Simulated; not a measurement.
A plane-wave DFT run (scalar-relativistic PAW potentials unless the input names others): input and command.

```yaml
crystal:
  lattice:
    - [-2.8230622791, 2.8230622791, 4.3631991958]
    - [2.8230622791, -2.8230622791, 4.3631991958]
    - [2.8230622791, 2.8230622791, -4.3631991958]
  atoms:
    - { symbol: Si, position: [0.0, 0.0, 0.0] }
    - { symbol: Si, position: [0.75, 0.25, 0.5] }
    - { symbol: S, position: [0.375, 0.338928263, 0.463928263] }
    - { symbol: S, position: [0.661071737, 0.125, 0.036071737] }
    - { symbol: S, position: [0.875, 0.911071737, 0.536071737] }
    - { symbol: S, position: [0.088928263, 0.625, 0.963928263] }
basis:
  ecutwfc: 420
kpoints:
  mp_grid: { grid: [6, 6, 6] }
hamiltonian:
  xc: pbe
scf:
  occupations: { method: gaussian, width: 0.02 }
  mixing: { algorithm: anderson, beta: 0.3, preconditioner: kerker }
output:
  forces: true
  eigenvalues: true
  stress: true
```

```bash
dft run input.yaml --threads 1 --pin off --max-ram 2560MiB --backend cpu --events-out ev --progress --plain --runs-dir out
```

Abridged log:
```
Pseudopotentials: kind: paw
Pseudopotential: Si, paw, valence charge 4, recommended cutoff 420 eV (normal)
Pseudopotential: S, paw, valence charge 6, recommended cutoff 420 eV (normal)
Functional definition: PBE
Crystal: 6 atoms, lattice volume = 139.093 Å³
Basis set: ecut = 420 eV, 2735 PW (Γ), exchange–correlation on 80×80×80 points (8 copies of the dense FFT grid, shifted against one another)
Bands: 22, of which v1, the nominal top of the filled ones, is band 16 counted from 1 (15 counted from 0)
Symmetry: 8 space group operations
Space group: I-42d (ITA 122), of the structure as read, at distance tolerance 5.2e-5 Å
k-points: 30 of 216 (time reversal used)
Initial density: superposition of atomic densities (neutral atoms: chi_scale 0, normalization atom), corrected by the library's trained network
Initial wavefunctions: pseudopotential atomic-orbital guess
Functional: x = pbe(κ = 0.804, μ = 0.21951497), c = pbe(β = 0.06672455)
SCF iter   1: F=—  HF=-4883.645617 eV  |F-HF|=—  |Δ(HF+E_count)|=         —  Δρ=1.14e-3  dr2=1.03e-3  ethr=1.77e-3  ⟨swp⟩=8.6  Hψ=4289  notcnv=0
SCF iter   2: F=—  HF=-4883.644097 eV  |F-HF|=—  |Δ(HF+E_count)|=   1.52e-3  Δρ=8.65e-4  dr2=5.74e-4  ethr=3.22e-6  ⟨swp⟩=2.4  Hψ=1385  notcnv=0  defer=25  κ⁻¹=1.0e0(r=1)
SCF iter   3: F=—  HF=-4883.644243 eV  |F-HF|=—  |Δ(HF+E_count)|=   1.46e-4  Δρ=5.19e-4  dr2=2.35e-4  ethr=1.79e-6  ⟨swp⟩=1.0  Hψ=610  notcnv=0  defer=10  κ⁻¹=1.0e-1(r=2)
automatic band count: iteration 3 solves 21 bands in place of 22: the levels show a gap, and the empty bands left out lie too high to hold charge; the band table lists the bands solved (type scf.n_extra_bands for more)
SCF iter   4: F=—  HF=-4883.644618 eV  |F-HF|=—  |Δ(HF+E_count)|=   3.76e-4  Δρ=1.09e-4  dr2=1.91e-5  ethr=7.35e-7  ⟨swp⟩=2.0  Hψ=1099  notcnv=0  defer=10  κ⁻¹=1.6e-4(r=3)
SCF iter   5: F=—  HF=-4883.644652 eV  |F-HF|=—  |Δ(HF+E_count)|=   3.36e-5  Δρ=4.43e-5  dr2=4.22e-6  ethr=5.96e-8  ⟨swp⟩=2.4  Hψ=986  notcnv=0  defer=10  κ⁻¹=2.7e-5(r=4)
SCF iter   6: F=—  HF=-4883.644657 eV  |F-HF|=—  |Δ(HF+E_count)|=   5.22e-6  Δρ=2.70e-5  dr2=9.24e-7  ethr=1.32e-8  ⟨swp⟩=2.0  Hψ=943  notcnv=0  defer=10  κ⁻¹=8.6e-6(r=5)
SCF iter   7: F=—  HF=-4883.644658 eV  |F-HF|=—  |Δ(HF+E_count)|=   9.06e-7  Δρ=7.58e-6  dr2=1.32e-7  ethr=2.89e-9  ⟨swp⟩=2.0  Hψ=970  notcnv=0  defer=10  κ⁻¹=1.7e-7(r=6)
SCF iter   8: F=-4883.644658 eV  HF=-4883.644658 eV  |F-HF|=1.11e-7  |Δ(HF+E_count)|=   2.88e-8  Δρ=5.62e-6  dr2=3.01e-8  ethr=3.13e-10  ⟨swp⟩=7.1  Hψ=2487  notcnv=0
SCF 1 converged in 8 iterations: F = -4883.644658 eV  dr2 = 3.01e-8
SCF converged after 8 iterations
Stability not checked: this state was not tested for a lower state beside it, because the mixer in use, unlike msr1, does not test its closes by its own steps (another_mixer; see scf.mixing.algorithm and scf.lower_state_search)
Free energy (F): -4883.644658 eV
Harris-Foulkes:  -4883.644658 eV  (|F-HF|=1.11e-7)
Internal energy: -4883.644658 eV  (E = F + TS)
E sigma→0 (E₀):  -4883.644658 eV
Fermi energy:    4.794446 eV
--- Forces (eV/Å), atoms counted from 1 ---
  atom   1  Si     0.00000000     0.00000000     0.00000000
  atom   2  Si     0.00000000     0.00000000     0.00000000
  atom   3  S      0.00202451     0.00000000     0.00000000
  atom   4  S      0.00000000    -0.00202451     0.00000000
  atom   5  S     -0.00202451     0.00000000     0.00000000
  atom   6  S      0.00000000     0.00202451     0.00000000
--- Stress (GPa, compression-positive) ---
        0.039242       0.000000       0.000000
        0.000000       0.039242       0.000000
        0.000000       0.000000       0.000398
  P = ⅓ Tr σ = 0.0263 GPa (0.263 kbar)
```

Apart from outputs, empty bands and the relaxation, which only the reference makes, the input differs from a reference run on usual settings in scf.mixing.algorithm: not typed → "anderson"; scf.mixing.beta: not typed → 0.3; scf.mixing.preconditioner: not typed → "kerker". The reference, at the same geometry, ended its own course with pressure 0.03 GPa, largest force 0.002 eV/Å, gap on the mesh 3.29 eV. This run converged in 8 SCF iterations with an energy at zero smearing within 0.01 meV/atom of the reference's, pressure 0.03 GPa, largest force 0.002 eV/Å, gap on the mesh 3.29 eV.

The run took 3.9 s on 1 thread of Intel(R) Xeon(R) 6975P-C (Granite Rapids) (shared host), peak memory 0.4 GiB.